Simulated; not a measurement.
RuSe2: reading a single point

```
CELL_PARAMETERS angstrom
5.98185 0.00000 0.00000
0.00000 5.98185 0.00000
0.00000 0.00000 5.98185
ATOMIC_POSITIONS crystal
Ru 0.00000 0.00000 0.00000
Ru 0.50000 0.00000 0.50000
Ru 0.50000 0.50000 0.00000
Ru 0.00000 0.50000 0.50000
Se 0.38065 0.38065 0.38065
Se 0.11935 0.61935 0.88065
Se 0.88065 0.11935 0.61935
Se 0.61935 0.88065 0.11935
Se 0.61935 0.61935 0.61935
Se 0.88065 0.38065 0.11935
Se 0.11935 0.88065 0.38065
Se 0.38065 0.11935 0.88065
```

Single point with LDA, no spin polarisation. Cutoff 420 eV, PAW datasets, 6×6×6 Γ-centred k mesh, fermi-dirac filling (width 0.0675 eV).

Task: Where is the largest force?

Result: The largest is on Se5 (and as large on other atoms): 0.29 eV/Å, components (-0.17, -0.17, -0.17). It makes 180° with the line to a nearest neighbour, Se9 at 2.47 Å, pointing away from it.

Task: Is there a gap, and of what kind?

Result: The gap is 0.34 eV, indirect (the least direct gap found is 0.68 eV).

Task: Which orbitals make up the band edges?

Result: Within 0.7 eV of the edges, the states project mainly on Ru d (76 %) and Se p (20 %) below the gap and on Se p (68 %) and Ru d (22 %) above it.

Task: What does the stress say?

Result: The pressure is -7.6 GPa (compression positive), so with the atoms held at these fractions the cell would first shrink.

Origin: a database entry at a rescaled volume.

Timing: the run behind this (12 atoms in its input) needed 3.4 min (wall time) on one thread (processor not recorded). The program was a development build.
